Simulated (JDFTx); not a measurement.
**HfOs under changes of volume**

One of the cells (16.990 Å³/atom); the others are scaled copies at fixed shape and fractional positions:

```
CELL_PARAMETERS angstrom
3.23900 0.00000 0.00000
0.00000 3.23900 0.00000
0.00000 0.00000 3.23900
ATOMIC_POSITIONS crystal
Os 0.50000 0.50000 0.50000
Hf 0.00000 0.00000 0.00000
```

```yaml
Program: JDFTx 1.7.0 (patched build)
Functional: PBE
Potentials_or_basis: PseudoDojo-SR-PBE-0.5-standard
Cutoff: 1007 eV
Density_cutoff: 8055 eV
k_mesh: 8 × 8 × 8
Occupations: fermi-dirac, width 0.05 eV
Spin: no spin polarisation
```

| volume (Å³/atom) | energy over the lowest point (meV/atom) | pressure (GPa) |
| --- | --- | --- |
| 15.971 | 83.44 | 21.2 |
| 16.311 | 45.00 | 15.0 |
| 16.651 | ? | ? |
| 16.990 | 4.26 | 4.3 |
| 17.330 | 0.00 | -0.2 |
| 17.670 | 5.04 | -4.4 |
| 18.010 | 18.41 | -8.1 |

Problem. What does the run at 16.651 Å³/atom give?

Solution. Energy over the lowest point 18.90 meV/atom; pressure 9.4 GPa.

Worked out: A Birch-Murnaghan fit of order 3 (a polynomial in V^(-2/3)) to the other rows has its minimum at 17.31 Å³/atom with B0 = V·E''(V) = 225 GPa and B' = 4.0. It gives 18.95 meV/atom at 16.651 Å³/atom, against the run's 18.90, and -dE/dV = 9.5 GPa, against 9.4.

Energies are extrapolated to zero smearing.

Timing: 7 timed runs behind this (PBE equation of state; inputs of 2 atoms) needed 78 to 93 s of wall time each (median 88 s), on one thread of Arm Neoverse V2. Launch command: `jdftx -c 1 -i HfOs.in -o HfOs.out`. The hosts were shared with other jobs.
